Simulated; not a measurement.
Crystal: Ta2Se.

```
CELL_PARAMETERS angstrom
3.37500 0.00000 0.00000
0.00000 3.37500 0.00000
0.00000 0.00000 9.83200
ATOMIC_POSITIONS crystal
Ta 0.00000 0.50000 0.92240
Ta 0.50000 0.00000 0.07760
Ta 0.00000 0.50000 0.24470
Ta 0.50000 0.00000 0.75530
Se 0.00000 0.50000 0.63350
Se 0.50000 0.00000 0.36650
```

Base run:

- Program: an electronic-structure code
- Functional: r2SCAN
- Potentials or basis: built-in PAW
- Cutoff: 500 eV (not typed: the program's choice for these potentials)
- k mesh: 8 × 8 × 3
- Occupations: fermi-dirac, width 0.05 eV
- Spin: no spin polarisation
- Hubbard terms: Ta d U = 6 eV

Its results: band gap on the k mesh none (metal or under the smearing width); pressure 10.0 GPa; largest force 1.612 eV/Å.

**Question.** The run is repeated on the same cell with these changes: hubbard terms from Ta d U = 6 eV to Ta d U = 3 eV. What comes out?

**Answer.** Band gap on the k mesh none (metal or under the smearing width); pressure 3.3 GPa; largest force 0.349 eV/Å.

Caveats: spin-orbit coupling is left out, which moves the levels of the heavy elements; U without spin polarisation on a metal has little footing; the PAW data sets come from PBE, with cores solved anew for the run's functional, which leaves a small shift of forces and pressure; forces of over 1 eV/Å show positions far from the minimum, so gaps and moduli don't describe the material at rest (some runs).

Of two timed runs behind this (r2SCAN+U band structure; inputs of 6 atoms), the shorter took 50 s of wall time and the longer 52 s, on 2 threads of Arm Neoverse V1. Launch command: `dft run input.yaml --threads 2 --pin off --max-ram 5632MiB --backend cpu --events-out ev --progress --plain --runs-dir out`. The hosts were shared with other jobs. The program was a development build.
